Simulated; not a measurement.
**Relaxation of BePd**

Computed with DFT PBE, scalar-relativistic, plane waves, PAW. (420 eV cutoff, 16×16×16 k-mesh, Gaussian smearing of 0.10 eV, no spin polarisation)

What was changed: relaxed at 60 GPa.

Other phases may be more stable at this pressure.

Input:

```yaml
crystal:
  lattice:
    - [2.6386483353, 0.0, 0.0]
    - [0.0, 2.6386483353, 0.0]
    - [0.0, 0.0, 2.6386483353]
  atoms:
    - { symbol: Be, position: [0.0, 0.0, 0.0] }
    - { symbol: Pd, position: [0.5, 0.5, 0.5] }
basis:
  ecutwfc: 420
kpoints:
  mp_grid: { grid: [16, 16, 16] }
hamiltonian:
  xc: pbe
scf:
  occupations: { method: gaussian, width: 0.1 }
output:
  forces: true
  stress: true
  eigenvalues: true
relax:
  adjacent_minimum: "off"
  f_tol: 0.008
  max_steps: 50
  cell: { stress_tol: 0.08, p_target: 60.0 }
```

F is the free energy. Steps run on the plane waves of an earlier cell, but the last one, and at times one on the way, on a freshly chosen basis, so a repeated geometry can differ a little in energy. The relaxation lowers the enthalpy F + PV at the target pressure, so F itself can rise.

Steps:

| step | F − F(1) (eV) | largest force component (eV/Å) | V (Å³/atom) | P (GPa) |
| --- | --- | --- | --- | --- |
| 1 | 0.0000 | 0.000 | 9.186 | 58.42 |
| 2 | 0.0323 | 0.000 | 9.142 | 60.40 |
| 3 | 0.0257 | 0.000 | 9.151 | 60.00 |
| 4 | 0.0258 | 0.000 | 9.151 | 60.00 |

Relaxed structure:

```cif
data_structure
_symmetry_space_group_name_H-M 'P 1'
_symmetry_Int_Tables_number 1
_cell_length_a 2.6353
_cell_length_b 2.6353
_cell_length_c 2.6353
_cell_angle_alpha 90.000
_cell_angle_beta 90.000
_cell_angle_gamma 90.000
_cell_volume 18.30
loop_
_atom_site_label
_atom_site_type_symbol
_atom_site_fract_x
_atom_site_fract_y
_atom_site_fract_z
_atom_site_occupancy
Be1 Be 0.00000 0.00000 0.00000 1
Pd1 Pd 0.50000 0.50000 0.50000 1
```

The structure is cubic, space group Pm-3m (No. 221). Conventional cell: a = 2.635 Å, b = 2.635 Å, c = 2.635 Å, α = 90.00°, β = 90.00°, γ = 90.00°. Be (site symmetry m-3m) is surrounded by 8 Pd at 2.28 Å. Pd (site symmetry m-3m) has 8 Be at 2.28 Å as nearest neighbours.

The run converged. The run took of the order of 8 core-seconds.